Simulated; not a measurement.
Runs of the program on AgO. Symmetry: F-43m, No. 216, cubic system. Conventional cell: a = 4.816 Å, b = 4.816 Å, c = 4.816 Å, α = 90.00°, β = 90.00°, γ = 90.00°. Ag (site symmetry -43m) is surrounded by 4 O at 2.09 Å. O (site symmetry -43m) has 4 Ag at 2.09 Å as nearest neighbours.

```tsv
task	level	potentials or basis	spin	U	cell	k mesh	cutoff (eV)	smearing	driver	eos	hubbard projectors	double counting	other keys	gap on the mesh (eV)	pressure (GPa)	moment (μB)
electron localisation function	PBE+D3(BJ)	NC	non-collinear, ferromagnetic start, SOC	-	as given	10 × 10 × 10	1143	gaussian 0.15 eV	chain	-	-	-	scf.mixing.preconditioner = resta; basis.ecutrho_ratio = 9	none	(a)	0.00
ladder of functionals	BLYP	NC	collinear, program default start	-	cell strained at random at fixed volume	7 × 7 × 7	1240	methfessel-paxton 0.1 eV	chain	-	-	-	scf.algorithm = direct_min	none	24.0	0.00
density of states	r2SCAN+U	built-in PAW	SOC, no magnetisation	Ag d U = 3 eV	as given	10 × 10 × 10	500	fixed	-	-	ortho-atomic	fll (the default)	-	0.01	20.0	-
density of states	r2SCAN+U	built-in PAW	SOC, no magnetisation	Ag d U = 3 eV	as given	10 × 10 × 10	500	fixed	chain	-	ortho-atomic	fll (the default)	-	0.01	20.0	-
projected density of states	PBEsol	built-in PAW	SOC, no magnetisation	-	as given	10 × 10 × 10	420	methfessel-paxton 0.01 eV	chain	-	-	-	scf.lower_state_search = standard; …	none	10.9	-
```

Q: Estimate the missing entries.

A: (a) 14.9.

Caveats: pairwise dispersion overbinds metals, which lowers pressure and volume (some runs); the starting moments weren't kept (some runs); the thresholds are loose for stress (some runs); the potentials were made for another functional, which shifts forces and pressure (some runs); the PAW data sets come from PBE, with cores solved anew for the run's functional, which leaves a small shift of forces and pressure (some runs); the PAW data sets were made with another functional, which shifts forces and pressure a little (some runs).

A k mesh can miss the band edges, and rows without SOC leave out spin-orbit coupling on Ag.

A gap of «none» marks a metal or a gap under the smearing width.

Cost: 5 timed runs behind this (inputs of 2 atoms) took 13 s to 2.4 min of wall time each (median 21 s), on 2 threads of Arm Neoverse V2. The hosts were shared, so the times are rough. The program was a development build.
